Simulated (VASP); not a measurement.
# Ba2TiO4: equation of state with PBE

Crystal: Ba2TiO4.

```
Ba Ti O
1.0
     3.98205    0.00000    0.00000
     0.00000    3.98205    0.00000
     0.00000    0.00000    8.78815
Ba Ti O
2 1 4
Direct
  0.00000 0.00000 0.27443
  0.00000 0.00000 0.72557
  0.50000 0.50000 0.50000
  0.50000 0.00000 0.50000
  0.50000 0.50000 0.27338
  0.50000 0.50000 0.72662
  0.00000 0.50000 0.50000
```

The cell comes from a database or a generator and needn't be the stable form of this composition.

```json
{"Program": "VASP 6.6.1", "Task": "equation of state", "Functional": "PBE", "Potentials or basis": "VASP PAW PBE potentials, release 64 (Ba_sv, Ti_sv, O)", "Cutoff": "520 eV", "k mesh": "7 × 7 × 3", "Occupations": "fermi-dirac, width 0.05 eV", "Spin": "no spin polarisation"}
```

```
Equilibrium volume                        : 19.92 Å³/atom
Bulk modulus at fixed shape and positions : 94 GPa
Pressure derivative of the bulk modulus   : 4.4
```

Energy against volume, from the lowest point:
```csv
volume (Å³/atom),energy (meV/atom)
18.713,24.01
19.111,10.34
19.509,2.55
19.907,0.00
20.306,2.15
20.704,8.54
21.102,18.72
```

All runs of the series together: 19 min on 1 thread of Intel(R) Xeon(R) Platinum 8259CL CPU @ 2.50GHz (Skylake/Cascade Lake) (shared host).

Caveat: the cell was scaled at fixed shape and fractional positions, which overstates the stiffness of a crystal with free parameters, most of all of layers and chains. The run has no spin-orbit coupling, so splittings on Ba are missing.
